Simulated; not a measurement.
## Al-27 NMR of the central transition in AlH3O3

Cell: a Materials Project structure (computed, not necessarily an observed phase).

```cif
data_AlH3O3
_symmetry_space_group_name_H-M 'P2_12_12_1'
_symmetry_Int_Tables_number 19
_cell_length_a 5.0780
_cell_length_b 5.1357
_cell_length_c 7.2506
_cell_angle_alpha 90.000
_cell_angle_beta 90.000
_cell_angle_gamma 90.000
loop_
_atom_site_label
_atom_site_type_symbol
_atom_site_symmetry_multiplicity
_atom_site_Wyckoff_symbol
_atom_site_fract_x
_atom_site_fract_y
_atom_site_fract_z
Al Al 4 a 0.2478 0.0000 0.4997
H5 H 4 a 0.0296 0.2049 0.7530
H6 H 4 a 0.0819 0.3328 0.2951
H7 H 4 a 0.2161 0.4610 0.0207
O17 O 4 a 0.0739 0.3200 0.4330
O18 O 4 a 0.0876 0.3237 0.0604
O19 O 4 a 0.1293 0.0380 0.7501
```

One atom of each set is listed.

Computed with an electronic-structure code: DFT, r2SCAN, plane waves and PAW, scalar-relativistic, 500 eV cutoff, Γ-centred 5×5×4 k-points, Fermi–Dirac smearing 0.02 eV.

Al-27 has I = 5/2 and Q = 146.6 mb (Pyykkö 2018); at 18.8 T its Larmor frequency is ν₀ = 208.7 MHz. Only the quadrupole interaction is simulated: positions count from each site's isotropic chemical shift, and J coupling is left out, as are shift anisotropy and dipolar coupling, which fast spinning averages.

**Question.** Give C_Q, η, the quadrupolar product P_Q = |C_Q|(1 + η²/3)^½, the second-order isotropic shift and the breadth of the pattern (fast magic-angle spinning) for each Al site.

**Answer.** 

```
site         first shell  C_Q (MHz)     η  P_Q (MHz)  δ_QIS (ppm)  breadth (kHz)
  Al  6 O at 1.91–1.98 Å       2.58  0.49       2.68       -0.992          0.481
```

δ_QIS = −(ν_Q²/30ν₀²)[I(I+1) − 3/4](1 + η²/3) × 10⁶ ppm with ν_Q = 3|C_Q|/[2I(2I−1)]; it falls as 1/B₀² in ppm, and the breadth as 1/B₀ in kHz.

At this cell the r2SCAN pressure is -5 GPa, so with r2SCAN the cell would shrink if it were relaxed. The entry's cell may itself be off. The largest force is 0.9 eV/Å, so the atoms aren't at the calculated equilibrium and relaxing them would move these values. With these PAW files V_zz is typically within 2 to 3 % of all-electron values, but misses above 10 % occur on Al.

Hardware: 1 thread of Intel Xeon Platinum 8488C (Sapphire Rapids) (x86_64; 16 cores open to the job, memory cap 2.5 GiB, no GPU), a shared host with a load of 0.3 a core. Wall time 56 s, CPU time 55 s, peak memory 0.92 GiB.
